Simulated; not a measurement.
Input and command of a plane-wave DFT calculation:

```yaml
crystal:
  lattice:
    - [5.7318402827, 0.0, 0.0]
    - [0.0, -5.7318402827, 0.0]
    - [0.0, 0.0, -5.7318402827]
  atoms:
    - { symbol: Zn, position: [-0.0017674012, -0.0161886902, -0.0182769846] }
    - { symbol: Zn, position: [0.5057653551, 0.5104005485, -0.0067044158] }
    - { symbol: Zn, position: [0.5047684503, 0.0083243307, 0.5169922588] }
    - { symbol: Zn, position: [-0.0209523661, 0.4891687211, 0.4940955662] }
    - { symbol: Se, position: [0.7798746031, 0.7575598145, 0.7422787067] }
    - { symbol: Se, position: [0.2461167738, 0.2688575342, 0.7618269998] }
    - { symbol: Se, position: [0.2532532983, 0.7551551735, 0.2492131086] }
    - { symbol: Se, position: [0.7329412867, 0.2267225676, 0.2605747603] }
basis:
  ecutwfc: 420
kpoints:
  mp_grid: { grid: [6, 6, 6] }
hamiltonian:
  xc: pbe
scf:
  occupations: { method: gaussian, width: 0.05 }
output:
  forces: true
  stress: true
  eigenvalues: true
```

```bash
dft run input.yaml --threads 1 --pin off --max-ram 2560MiB --backend cpu --events-out ev --progress --plain --runs-dir out
```

Processor: AMD EPYC 9R45 96-Core Processor (Zen 5), 1 thread, on a host shared with other jobs.

**Question.** Estimate time, memory and problem size.

**Answer.** About 40 s on 1 thread of AMD EPYC 9R45 96-Core Processor (Zen 5) (shared host), peak memory 1.2 GiB. It solves 68 bands at 112 k points (the mesh reduced by symmetry) with about 3743 plane waves, in 8 SCF iterations.
